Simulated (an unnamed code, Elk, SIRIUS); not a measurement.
**BiTe: programs and potentials compared**

```
Bi Te
1.0
     2.42271    1.39875    3.31729
    -2.42271    1.39875    3.31729
     0.00000   -2.79750    3.31729
Bi Te
1 1
Direct
  0.50000 0.50000 0.50000
  0.00000 0.00000 0.00000
```

The cell comes from a database or a generator and needn't be the stable form of this composition.

Alike in all runs: task band structure; functional PBE; k mesh 7 × 7 × 7; occupations fermi-dirac, width 0.05 eV; no spin polarisation; no spin-orbit coupling.

| program and potentials | plane-wave cutoff (eV) | notes | band gap (eV) |
| --- | --- | --- | --- |
| SIRIUS, all-electron FP-LAPW (Koelling-Harmon valence), apw+lo standard | - | - | no gap |
| Elk, all-electron APW+lo | - | - | no gap |
| SIRIUS, all-electron FP-LAPW, apw+lo standard | - | - | no gap |
| unnamed code, all-electron LAPW, scalar-relativistic | - | - | no gap |
| SIRIUS, all-electron FP-LAPW (ZORA valence), apw+lo standard | - | - | no gap |

None finds a gap.

Differences between rows come from potentials, basis sets and numerical settings, since the functional is the same but for its coding. Runs on potential files found faulty are left out.

The absence of a gap in every run follows from the electron count. With a single Bi and a single Te atom, the primitive cell holds an odd number of valence electrons, so spin-degenerate bands can't all be completely filled or empty. Compared with PbTe, where the Te p-derived valence band is full, Bi brings an extra electron, which should enter antibonding states of mainly Bi p character. Spin-orbit coupling would reshape these heavy-element p bands strongly, but it couldn't by itself open a gap here: the structure has inversion symmetry, so the bands stay doubly degenerate.

The agreement between the programs is therefore a weak test of their accuracy, as the metallic result would survive sizeable differences in band positions. Nor does it carry over to the known layered form of BiTe, in which Bi–Bi bonding within bismuth bilayers offers a way to pair the electrons that this small cell excludes. Whether the metallic state here is unstable towards such a rearrangement can't be judged from the band gaps.

Wall-clock times with 2 atoms in the input: PBE band structure in the unnamed code, 15 s on one thread of Intel Xeon at 2.7 GHz. The hosts were shared, and the unnamed code was a development build.
